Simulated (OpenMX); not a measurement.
## ZrO2 under changes of volume

One of the cells (11.730 Å³/atom); the others are scaled copies at fixed shape and fractional positions:

```
CELL_PARAMETERS angstrom
5.14870 0.00000 0.00000
0.00000 5.20230 0.00000
-0.84776 0.00000 5.25516
ATOMIC_POSITIONS crystal
Zr 0.27620 0.46030 0.70900
Zr 0.72380 0.96030 0.79100
Zr 0.72380 0.53970 0.29100
Zr 0.27620 0.03970 0.20900
O 0.06940 0.16850 0.84630
O 0.93060 0.66850 0.65370
O 0.93060 0.83150 0.15370
O 0.06940 0.33150 0.34630
O 0.44900 0.74410 0.97920
O 0.55100 0.24410 0.52080
O 0.55100 0.25590 0.02080
O 0.44900 0.75590 0.47920
```

```yaml
Program: OpenMX 3.8.5
Functional: LDA
Potentials_or_basis: OpenMX 2013 LDA set, Zr7.0-s3p2d2, O6.0-s2p2d1, fixed grid of 60 × 63 × 63 points
k_mesh: 5 × 5 × 5
Occupations: fermi-dirac, width 0.05 eV
Spin: no spin polarisation
```

```tsv
volume (Å³/atom)	energy over the lowest point (meV/atom)	gap on the mesh (eV)	largest force (eV/Å)
11.026	23.77	3.47	0.631
11.261	7.65	3.40	0.484
11.495	0.01	3.32	0.364
11.730	0.00	3.25	0.290
11.965	6.86	3.18	0.272
12.199	?	?	?
12.434	38.46	3.04	0.383
```

Question: What does the run at 12.199 Å³/atom give?

Answer: Energy over the lowest point 19.88 meV/atom; gap on the mesh 3.11 eV; largest force 0.315 eV/Å.

Worked out: A Birch-Murnaghan fit of order 3 (a polynomial in V^(-2/3)) to the other rows has its minimum at 11.61 Å³/atom with B0 = V·E''(V) = 244 GPa and B' = 4.2 at fixed shape and positions, which overstates the stiffness. It gives 19.85 meV/atom at 12.199 Å³/atom, against the run's 19.88. A straight line through the other rows of the gap, of slope -3.59 eV per unit of ln V, gives 3.11 eV, against the run's 3.11.

Energies are extrapolated to zero smearing.

Caveats: an odd mesh through Γ misses points on the zone boundary, where band edges often lie; the basis of atomic orbitals isn't converged, which shifts pressures, moduli and gaps. Spin-orbit coupling on Zr is left out.

Run times: 7 timed runs behind this (LDA single point; inputs of 12 atoms) took 5.8 to 6.7 min of wall time each (median 6.1 min), on one thread of Arm Neoverse V2. Launch command: `openmx ZrO2.dat -nt 1 > ZrO2.std`. The hosts were shared, so the times are rough.
